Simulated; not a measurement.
# Calculated gradients around a point defect for BeS with an S vacancy

Defect: an S vacancy, cell charge +2, 53 atoms; a supercell of BeS (zinc blende type, F-43m) built from a computed structure from the Materials Project (it need not be an observed phase), with the ions relaxed around the defect (PBE).

```
CELL_PARAMETERS angstrom
0.00000 7.30545 7.30545
7.30545 0.00000 7.30545
7.30545 7.30545 0.00000
ATOMIC_POSITIONS crystal
Be 0.97958 0.97958 0.97958
Be 0.97958 0.97958 0.39461
Be 0.99938 0.99938 0.66729
Be 0.97958 0.39461 0.97958
Be 0.99575 0.33584 0.33584
Be 0.99575 0.33584 0.66591
Be 0.99938 0.66729 0.99938
Be 0.99575 0.66591 0.33584
Be 0.99938 0.66729 0.66729
Be 0.39461 0.97958 0.97958
Be 0.33584 0.99575 0.33584
Be 0.33584 0.99575 0.66591
Be 0.33584 0.33584 0.99575
Be 0.33333 0.33333 0.33333
Be 0.33584 0.33584 0.66591
Be 0.33584 0.66591 0.99575
Be 0.33584 0.66591 0.33584
Be 0.33396 0.66646 0.66646
Be 0.66729 0.99938 0.99938
Be 0.66591 0.99575 0.33584
Be 0.66729 0.99938 0.66729
Be 0.66591 0.33584 0.99575
Be 0.66591 0.33584 0.33584
Be 0.66646 0.33396 0.66646
Be 0.66729 0.66729 0.99938
Be 0.66646 0.66646 0.33396
Be 0.66646 0.66646 0.66646
S 0.08469 0.08469 0.41564
S 0.08469 0.08469 0.74831
S 0.08469 0.41564 0.08469
S 0.08318 0.41672 0.41672
S 0.08469 0.41564 0.74831
S 0.08469 0.74831 0.08469
S 0.08469 0.74831 0.41564
S 0.08347 0.74995 0.74995
S 0.41564 0.08469 0.08469
S 0.41672 0.08318 0.41672
S 0.41564 0.08469 0.74831
S 0.41672 0.41672 0.08318
S 0.41672 0.41672 0.41672
S 0.41741 0.41741 0.74926
S 0.41564 0.74831 0.08469
S 0.41741 0.74926 0.41741
S 0.41741 0.74926 0.74926
S 0.74831 0.08469 0.08469
S 0.74831 0.08469 0.41564
S 0.74995 0.08347 0.74995
S 0.74831 0.41564 0.08469
S 0.74926 0.41741 0.41741
S 0.74926 0.41741 0.74926
S 0.74995 0.74995 0.08347
S 0.74926 0.74926 0.41741
S 0.74995 0.74995 0.74995
```

Sites (sets of like atoms) are named by element and the number of their first atom in this list.

The vacancy sits at fractional position (0.0833, 0.0833, 0.0833).

Computed with an electronic-structure code: DFT, PBE, plane waves and PAW, scalar-relativistic, 420 eV cutoff, Γ-centred 2×2×2 k-points, Fermi–Dirac smearing 0.01 eV, cell charge +2.

C_Q = eQV_zz/h, which is 24.18 MHz for Q = 1 b and V_zz = 10²¹ V/m²; η = (V_xx − V_yy)/V_zz.

Moments used: Q(9Be) = 52.88 mb; Q(33S) = -69.40 mb.

Q: What gradients do the nuclei at and around the defect feel?

A: The run is not spin-polarised.

```
site  atoms alike  distance (Å)  to the next image (Å)  V_zz (10²¹ V/m²)     η  C_Q (MHz)
 Be1            4          2.63                   8.33              1.21  0.00       1.55
 S28           12          3.45                   6.88              1.43  0.93      -2.39
 Be5           12          4.06                   7.19             -0.12  0.83     -0.148
 S41            6          4.88                   7.70              0.16  0.09     -0.275
 Be3            6          5.31                   5.31             0.090  0.50      0.115
 S35            4          5.96                   5.96             -0.40  0.00      0.678
 S31            4          5.96                   5.96             -0.27  0.00      0.449
Be14            1          6.33                   6.33              0.00     –          0
Be18            4          6.33                   6.33             0.025  0.00      0.032
```

In the pure host every site is cubic and has no gradient, so all of these come from the defect and its images; values under about 0.05 can also be noise of the relaxation.

The defect repeats with the cell of 53 atoms, so it feels its images. Be3, S35, S31, Be14 and Be18 lie about as near to a second image as to the first, so V_zz and η there (zeros too) aren't those beside a lone defect. A uniform background compensates the cell's charge. Where η is near 1 the sign of V_zz means little.

The relaxation (6 steps) took 2.4 min of wall time (2.4 min of CPU time) and 1.3 GiB at its peak, on 1 thread of Arm Neoverse V2 (aarch64; 8 cores open to the job, memory cap 3.0 GiB, no GPU), a shared host with a load of 0.5 a core.
